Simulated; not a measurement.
Before relaxation, 1 SiF4 a cell, donor, over a bridge Ta-Ta site (TaN, Fm-3m (No. 225), (1 1 1) face):

```xyz
29
Lattice="6.2015 0.0000 0.0000 -3.1007 5.3706 0.0000 0.0000 0.0000 26.4227" Properties=species:S:1:pos:R:3 pbc="T T T"
Ta    0.0000    1.7902    8.0000
Ta   -1.5504    4.4755    8.0000
Ta    3.1007    1.7902    8.0000
Ta    1.5504    4.4755    8.0000
N     1.5504    0.8951    9.2659
N     0.0000    3.5804    9.2659
N     4.6511    0.8951    9.2659
N     3.1007    3.5804    9.2659
Ta    1.5504    2.6853   10.5317
Ta    3.1007    0.0000   10.5317
Ta   -1.5504    2.6853   10.5317
Ta    0.0000    0.0000   10.5317
N     3.1007    1.7902   11.7970
N     1.5504    4.4755   11.7970
N     0.0000    1.7902   11.7970
N    -1.5504    4.4755   11.7970
Ta    3.1007    3.5804   13.1939
Ta    4.6511    0.8951   13.1939
Ta    0.0000    3.5804   13.1939
Ta    1.5504    0.8951   13.1939
N    -1.5504    2.6853   14.1122
N     0.0000    0.0000   14.1122
N     1.5504    2.6853   14.1122
N     3.1007    0.0000   14.1122
Si   -2.3256    4.9231   18.0722
F    -1.7505    6.2870   18.5955
F    -3.7943    4.7391   18.5955
F    -1.4319    3.7431   18.5955
F    -2.3256    4.9231   16.5022
```

Level of theory: DFT PBE+D3(BJ), scalar-relativistic, plane waves, PAW. Cutoff 420 eV; k points 4×4×1 on the computed 29-atom cell (Γ-centred); Gaussian smearing, width 0.10 eV; no spin polarisation. The cell repeats along c with a dipole correction in the vacuum.

Atoms 1, 2, 3, 4, 5, 6, 7, 8, 9, 10, 11, 12 (counted from 1) are held. The cell is fixed. Force threshold 0.04 eV/Å.

```tsv
step	E − E_final (eV)	largest force (eV/Å)
1	0.496	0.402
2	0.449	0.137
3	0.433	0.114
4	0.427	0.262
5	0.421	0.343
6	0.411	0.380
7	0.372	0.546
8	0.346	0.799
9	0.329	0.701
10	0.264	0.346
11	0.218	0.489
12	0.131	0.526
13	0.101	0.325
14	0.074	0.149
15	0.064	0.155
16	0.058	0.374
17	0.051	0.493
18	0.038	0.444
19	0.026	0.288
20	0.029	0.341
21	0.021	0.036
22	0.017	0.020
23	0.012	0.021
24	0.007	0.051
25	0.003	0.127
26	0.001	0.056
27	0.000	0.049
28	0.000	0.034
```

Task: What is the final structure?

Result:
```yaml
crystal:
  lattice:
    - [6.20149, 0.00000, 0.00000]
    - [-3.10075, 5.37065, 0.00000]
    - [0.00000, 0.00000, 26.42267]
  atoms:
    - { symbol: Ta, position: [0.16667, 0.33333, 0.30277] }
    - { symbol: Ta, position: [0.16667, 0.83333, 0.30277] }
    - { symbol: Ta, position: [0.66667, 0.33333, 0.30277] }
    - { symbol: Ta, position: [0.66667, 0.83333, 0.30277] }
    - { symbol: N, position: [0.33333, 0.16667, 0.35068] }
    - { symbol: N, position: [0.33333, 0.66667, 0.35068] }
    - { symbol: N, position: [0.83333, 0.16667, 0.35068] }
    - { symbol: N, position: [0.83333, 0.66667, 0.35068] }
    - { symbol: Ta, position: [0.50000, 0.50000, 0.39859] }
    - { symbol: Ta, position: [0.50000, 0.00000, 0.39859] }
    - { symbol: Ta, position: [0.00000, 0.50000, 0.39859] }
    - { symbol: Ta, position: [0.00000, 0.00000, 0.39859] }
    - { symbol: N, position: [0.67739, 0.32260, 0.44658] }
    - { symbol: N, position: [0.65543, 0.84444, 0.44648] }
    - { symbol: N, position: [0.15560, 0.34467, 0.44648] }
    - { symbol: N, position: [0.17736, 0.82259, 0.44666] }
    - { symbol: Ta, position: [0.82441, 0.67424, 0.49109] }
    - { symbol: Ta, position: [0.82582, 0.17287, 0.50669] }
    - { symbol: Ta, position: [0.32607, 0.67326, 0.50720] }
    - { symbol: Ta, position: [0.32553, 0.17540, 0.49107] }
    - { symbol: N, position: [0.99251, 0.50579, 0.53570] }
    - { symbol: N, position: [0.99693, 0.00318, 0.53159] }
    - { symbol: N, position: [0.49704, 0.50346, 0.53154] }
    - { symbol: N, position: [0.49287, 0.00691, 0.53574] }
    - { symbol: Si, position: [0.03003, 0.01015, 0.65679] }
    - { symbol: F, position: [0.24328, 0.26855, 0.63640] }
    - { symbol: F, position: [0.76776, 0.96609, 0.63908] }
    - { symbol: F, position: [0.03793, 0.01494, 0.71651] }
    - { symbol: F, position: [0.07047, 0.79240, 0.63754] }
```

The end is the local minimum or symmetric point that this start leads to. The slab is only 6.3 Å thick, so the energy isn't converged with thickness.

Spin–orbit coupling is left out, which can shift energies with elements as heavy as these.

The reference crystal is the rock-salt form of TaN, which isn't its usual structure.

Wall-clock times: PBE+D3(BJ) cell relaxation (2 atoms), 6.8 s; PBE+D3(BJ) relaxation (2 runs, 24 to 29 atoms), 80 s to 31 min each. They ran on 4 threads of Arm Neoverse V1. Launch command: `dft run input.yaml --threads 4 --pin off --max-ram 10240MiB --backend cpu --events-out ev --progress --plain --runs-dir out`. Each time covers all that its run computed. The hosts were shared with other jobs. The program was a development build.
